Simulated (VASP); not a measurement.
A run of VASP 6.6.1 is set up as follows.

File INCAR:

```
PREC = Accurate ; ENCUT = 520
EDIFF = 1E-7 ; ISMEAR = -1
SIGMA = 0.05 ; LREAL = False
LASPH = True ; NELM = 60
ALGO = Normal ; ISIF = 2
LWAVE = False ; LCHARG = False
GGA = PE ; NBANDS = 19
```

Contents of KPOINTS:

```
regular mesh
0
Gamma
  9 9 5
```

Contents of POSCAR:

```
TiSeS
1.0
    3.5242068100     -0.0267084300      0.0034126200
   -1.7852335800      3.0425357800      0.0101671900
    0.0060478300      0.0242974100      6.1013148000
Ti Se S
1 1 1
Direct
    0.3341464300      0.6663887300      0.9871047800
    0.6663486200      0.3323061700      0.2437572400
    0.9995049500      0.0013051000      0.7691389600
```

Potentials or basis: VASP PAW PBE potentials, release 64 (Ti_sv, Se, S).

The run is started by

```sh
$ cat potpaw_PBE.64/Ti_sv/POTCAR potpaw_PBE.64/Se/POTCAR potpaw_PBE.64/S/POTCAR > POTCAR
$ mpirun -np 1 vasp_std > vasp.out
```

Predict the largest force.

0.381 eV/Å.

Predict the band gap on the k mesh.

none (metal or under the smearing width).

Predict the pressure.

0.4 GPa.

Forces on the atoms (eV/Å):
```
Ti  -0.028  0.002 -0.328
Se  -0.059 -0.030  0.375
S    0.086  0.027 -0.047
```

Time and hardware: the PBE single point behind this (3 atoms in its input) took 2.3 min of wall time on one MPI rank of Intel Xeon 6975P-C (Granite Rapids). The host was shared, so the time is rough.
